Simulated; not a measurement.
**What DFT gives for CaAlF5**

```yaml
crystal:
  lattice:
    - [4.35820, 3.16010, 0.00000]
    - [4.35820, -3.16010, 0.00000]
    - [3.11204, 0.00000, -6.66166]
  atoms:
    - { symbol: Ca, position: [0.54240, 0.45760, 0.75000] }
    - { symbol: Ca, position: [0.45760, 0.54240, 0.25000] }
    - { symbol: Al, position: [0.00000, 0.00000, 0.00000] }
    - { symbol: Al, position: [0.00000, 0.00000, 0.50000] }
    - { symbol: F, position: [0.94220, 0.05780, 0.75000] }
    - { symbol: F, position: [0.05780, 0.94220, 0.25000] }
    - { symbol: F, position: [0.72830, 0.29450, 0.02630] }
    - { symbol: F, position: [0.70550, 0.27170, 0.47370] }
    - { symbol: F, position: [0.27170, 0.70550, 0.97370] }
    - { symbol: F, position: [0.29450, 0.72830, 0.52630] }
    - { symbol: F, position: [0.76110, 0.79670, 0.11300] }
    - { symbol: F, position: [0.20330, 0.23890, 0.38700] }
    - { symbol: F, position: [0.23890, 0.20330, 0.88700] }
    - { symbol: F, position: [0.79670, 0.76110, 0.61300] }
```

Method: PBE, no spin polarisation; PAW, plane waves to 420 eV, 5×5×4 Γ-centred mesh, fermi-dirac occupations (width 0.1 eV), atoms fixed.

(1) Is it stable against the elements?

(2) Which atom feels the largest force, and which way?

(3) Metal or insulator? Give the gap.

(4) Which orbitals make up the band edges?

Origin: a database entry at a rescaled volume.

## Answers

(1) -3.70 eV an atom against the elements' usual phases (free molecules for gases, crystals otherwise, with no correction for O₂ or N₂), so it is bound against them; other compounds may still compete. Relaxing would lower it.

(2) The largest is on F11 (and as large on other atoms): 0.45 eV/Å, components (-0.41, -0.01, -0.20). It makes 178° with the line to a nearest neighbour, Al3 at 1.75 Å, pointing away from it.

(3) The gap is 7.40 eV, direct at the points sampled.

(4) Within 0.7 eV of the edges, the states project mainly on F p (99 %) below the gap and on Ca s (55 %), F s (18 %) and Al s (16 %) above it.

Timing: the run behind this (14 atoms in its input) took 2.4 min on one thread (processor not recorded). The program was a development build.
